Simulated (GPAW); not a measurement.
Runs of GPAW 26.7.0 on W. The structure is cubic, space group Im-3m (No. 229). Conventional cell: a = 3.165 Å, b = 3.165 Å, c = 3.165 Å, α = 90.00°, β = 90.00°, γ = 90.00°. Around W (site symmetry m-3m) lie 8 W at 2.74 Å. 

```csv
task,level,potentials or basis,spin,U,cell,k mesh,smearing,ranks,band path,band points,optimizer,fmax,mesh quality,gap on the mesh (eV),pressure (GPa),V0 of scaled cells (Å³/atom),relaxed volume (Å³/atom),B0 (GPa)
single point,PBEsol,"PAW data sets generated in the run's folder for this functional, pw",off,-,as given,12 × 12 × 12,fermi-dirac 0.05 eV,-,-,-,-,-,not flagged,none,(b),-,-,-
equation of state,BP86,"PAW data sets generated in the run's folder for this functional, pw",off,-,as given,12 × 12 × 12,fermi-dirac 0.05 eV,-,-,-,-,-,not flagged,-,-,16.14,-,(c)
single point,PBE,"GPAW PAW data sets (gpaw-data 1.2.1), pw",off,-,as given,12 × 12 × 12,gaussian 0.024 eV,-,-,-,-,-,not flagged,none,5.8,-,-,-
single point,PBE,"GPAW PAW data sets (gpaw-data 1.2.1), pw",off,-,as given,12 × 12 × 12,gaussian 0.02 eV,-,-,-,-,-,not flagged,none,5.8,-,-,-
band structure,LDA,"the program's PAW data sets (release 1.2.1) made for this functional, pw",off,-,as given,12 × 12 × 12,fermi-dirac 0.05 eV,-,"GHNGPH,PN",60,-,-,not flagged,-,-9.9,-,-,-
relaxation of cell and atoms,PBEsol+D3(BJ),"PAW data sets generated in the run's folder for this functional, pw",off,-,relaxed,12 × 12 × 12,fermi-dirac 0.05 eV,-,-,-,BFGS,0.02 eV/Å,not flagged,none,-0.1,-,15.31,-
band structure,LDA,"the program's PAW data sets (release 1.2.1) made for this functional, other valence, pw",off,-,as given,12 × 12 × 12,fermi-dirac 0.05 eV,-,"GHNGPH,PN",80,-,-,not flagged,-,-1.1,-,-,-
relaxation of cell and atoms,revPBE,"the program's PAW data sets (release 1.2.1) made for this functional, pw",off,-,relaxed,12 × 12 × 12,fermi-dirac 0.05 eV,-,-,-,BFGS,0.02 eV/Å,not flagged,none,-0.1,-,16.30,-
relaxation of cell and atoms,PBEsol+D3(BJ)+ATM,"PAW data sets generated in the run's folder for this functional, pw",off,-,relaxed,12 × 12 × 12,fermi-dirac 0.05 eV,-,-,-,BFGS,0.02 eV/Å,not flagged,none,-0.1,-,(a),-
equation of state,PBE,"GPAW PAW data sets (gpaw-data 1.2.1), pw",off,-,as given,10 × 10 × 10,fermi-dirac 0.05 eV,-,-,-,-,-,not flagged,-,-,16.13,-,307
band structure,PBE+U,"GPAW PAW data sets (gpaw-data 1.2.1), pw",off,W d U = 7 eV,as given,12 × 12 × 12,fermi-dirac 0.05 eV,-,"GHNGPH,PN",80,-,-,not flagged,-,22.6,-,-,-
```

Alike in all rows: cutoff (eV) 600.

Task: Fill in the values left out.

Result: (a) 15.39; (b) -3.3; (c) 296.

Caveats: the real-space grid changes only in steps as the cell moves (some runs); pairwise dispersion overbinds metals, which lowers pressure and volume (some runs); U without spin polarisation on a metal has little footing (some runs); the U is typed as a test and isn't derived for this compound (some runs).

A k mesh can miss the band edges, and the runs leave out spin-orbit coupling on W.

A gap of «none» marks a metal or a gap under the smearing width.

Not every run made on this cell is shown here.

Time and hardware: 11 timed runs behind this needed 10 to 52 s of wall time each (median 20 s), on one thread of various AMD EPYC, Arm Neoverse and Intel Xeon processors. For example: PBE single point (2 runs), 11 s each; LDA band structure (2 runs), 10 to 11 s each; revPBE cell relaxation, 20 s; PBEsol+D3(BJ) cell relaxation, 25 s; PBE equation of state, 46 s; BP86 equation of state, 52 s. The times give a sense of scale, and aren't a controlled comparison. The hosts were shared, so the times are rough.
